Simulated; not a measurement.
Input of a run:

input.yaml

```yaml
crystal:
  lattice:
    - [1.4021288975, 0.8095194964, 6.9742947559]
    - [-1.4021288975, 0.8095194964, 6.9742947559]
    - [0.0, -1.6190389928, 6.9742947559]
  atoms:
    - { symbol: Ni, position: [0.0, 0.0, 0.0], spin: 1.0 }
    - { symbol: O, position: [0.378789, 0.378789, 0.378789] }
    - { symbol: O, position: [0.621211, 0.621211, 0.621211] }
kpoints:
  mp_grid: { grid: [11, 11, 11] }
scf:
  occupations: { method: fermi_dirac, width: 0.05 }
hamiltonian:
  xc: pbe
  pseudopotentials: { kind: all_electron, lapw: { basis_error: 0.001 } }
magnetization:
  spin_polarized: true
output:
  forces: true
  stress: true
  eigenvalues: true
  populations: true
```

Potentials or basis: all-electron LAPW, scalar-relativistic.

Run with:

```console
$ dft run input.yaml --threads 4 --pin off --max-ram 12288MiB --backend cpu --events-out ev --progress --plain --runs-dir out
```

Problem. Estimate the Loewdin charges.

Solution. Ni +1.38; O -0.63 e.

Problem. Predict the absolute moment.

Solution. 0.00 μB per cell.

Problem. Predict the net moment.

Solution. 0.00 μB per cell.

Stress tensor (GPa, compression positive):
```
 1.41  0.00  0.00
 0.00  1.41  0.00
 0.00  0.00 -0.23
```

Caveat: an odd mesh through Γ misses points on the zone boundary, where band edges often lie; the starting moments weren't kept.

Run time: the PBE single point behind this (3 atoms in its input) took 27 s of wall time on 4 threads of Intel Xeon 6975P-C (Granite Rapids), with a peak memory of 1.3 GiB. The host was shared, and the program was a development build.
